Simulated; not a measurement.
# K2PdCl4: what symmetry allows forces and stress to be

```
K Pd Cl
1.0
     7.19256    0.28160    0.00000
     0.28160    7.37553    0.00000
     0.00000    0.00000    4.11587
K Pd Cl
2 1 4
Cartesian
  0.1408 3.6878 1.9572
  3.5963 0.1408 2.0476
  0.0000 0.0000 0.0738
  1.8273 1.7792 0.0536
  5.6873 1.8455 -0.0350
  5.6469 5.8779 0.0536
  1.7869 5.8117 -0.0350
```

Theory: DFT PBEsol, scalar-relativistic, plane waves, PAW.

Plane waves to 420 eV, a k mesh through Γ of 4×4×8 on the computed 7-atom cell and Gaussian smearing (0.02 eV); no spin polarisation.

This distorted cell has space group P2, with 2 operations.

Without a calculation: in which directions can each atom feel a force?

A force must be left unchanged by every operation that keeps its atom in place, so it lies in the space that those operations leave fixed. Atoms that the group maps onto each other feel forces of one size.
```
atom site symmetry operations at the site equivalent to atom allowed force (Cartesian)
  K1              2                       2                   1   along (0.00, 0.00, 1.00)
  K2              2                       2                   2   along (0.00, 0.00, 1.00)
 Pd3              2                       2                   3   along (0.00, 0.00, 1.00)
 Cl4              1                       1                   4              any direction
 Cl5              1                       1                   5              any direction
 Cl6              1                       1                   4              any direction
 Cl7              1                       1                   5              any direction
```

That leaves 9 independent force components of 21, tied by 1 condition that the forces sum to zero, so 8 remain. A relaxation in this cell that keeps the symmetry moves the atoms in these directions alone.

And the stress tensor?

It must be invariant under the point group, which leaves 4 independent components: yz, xz vanish.

Do the computed values obey this?

Yes. Forces (eV/Å):
```
K1   0.000  0.000  0.092
K2   0.000  0.000  0.054
Pd3  0.000  0.000 -0.197
Cl4 -0.982 -0.862 -0.033
Cl5 -1.101  1.152  0.058
Cl6  0.982  0.862 -0.033
Cl7  1.101 -1.152  0.058
```

Stress (GPa, compression positive, xx yy zz yz xz xy): -0.74 -0.80 -0.49 0.00 0.00 -5.29. The program imposes the same operations on density, forces and stress, so this confirms the analysis and is no independent test of the calculation.

Cost: the PBEsol single point behind this (7 atoms in its input) took 19 s on one thread (processor not recorded). Launch command: `dft run input.yaml --threads 1 --pin off --max-ram 2560MiB --backend cpu --events-out ev --progress --plain --runs-dir out`. The program was a development build.
